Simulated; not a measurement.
The calculation used DFT PBEsol, scalar-relativistic, plane waves, PAW.

Cutoff 420 eV; k points 16×8×14 on the computed 2-atom cell (Γ-centred); Gaussian smearing, width 0.10 eV; no spin polarisation.

Structure with the computed forces (eV/Å) in the last three columns:

```xyz
2
Lattice="2.6751 0.0000 0.0000 0.0000 5.2695 0.0000 0.0000 0.0000 2.8221" Properties=species:S:1:pos:R:3:forces:R:3 pbc="T T T" pressure_GPa=0.27
Ga    0.0000    3.0097    1.8326    0.0000   -1.0110   -0.2190
As    0.0000    0.0000    0.0017    0.0000    1.0110    0.2190
```

Stress tensor (GPa, compression positive):

```
-2.39  0.00  0.00
 0.00  4.50  2.67
 0.00  2.67 -1.31
```

This form isn't the usual stable structure of the compound.

The PBEsol single point behind this (2 atoms in its input) took 74 s of wall time on one thread (processor not recorded). The program was a development build.
